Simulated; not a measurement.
# GaIr: how the free axis answers a strain

GaIr, Pm-3m, a = 3.020 Å. The structure is a COD entry; whether it is the stable form wasn't checked. The program: PBEsol, PAW, 420 eV, Γ-centred 18×18×18 mesh on 2 atoms, Gaussian smearing 0.10 eV; no spin polarisation. Series: uniaxial strain along a, with b, c and atoms relaxed; x is the strain in per cent. y is the change of c in per cent of 3.020 Å.

| x (%) | y (%) |
| --- | --- |
| -3.0 | 1.15 |
| -2.0 | 0.77 |
| -1.0 | 0.40 |
| 0.0 | 0.00 |
| 1.0 | ? |
| 2.0 | -0.95 |
| 3.0 | -1.41 |

**Question.** Fit y = c1 x + c2 x² to the other rows, say what c1 measures, and predict the missing y.

**Answer.** Least squares on the rows shown. y = −0.4273 x − 0.01583 x². So −c1 = 0.427 is Poisson's ratio for this pair of axes. At x = 1.0 the fit asked for gives -0.44 %. The run gave -0.44 %, the same to the digits shown.

Spin–orbit coupling is left out, which can shift energies with elements as heavy as these.

Timing: 7 of the runs behind this (inputs of 2 atoms) took 4.9 to 93 s of wall time each (median 73 s), on one thread of Arm Neoverse V1 or Arm Neoverse V2. The hosts were shared, so the times are rough. The program was a development build.
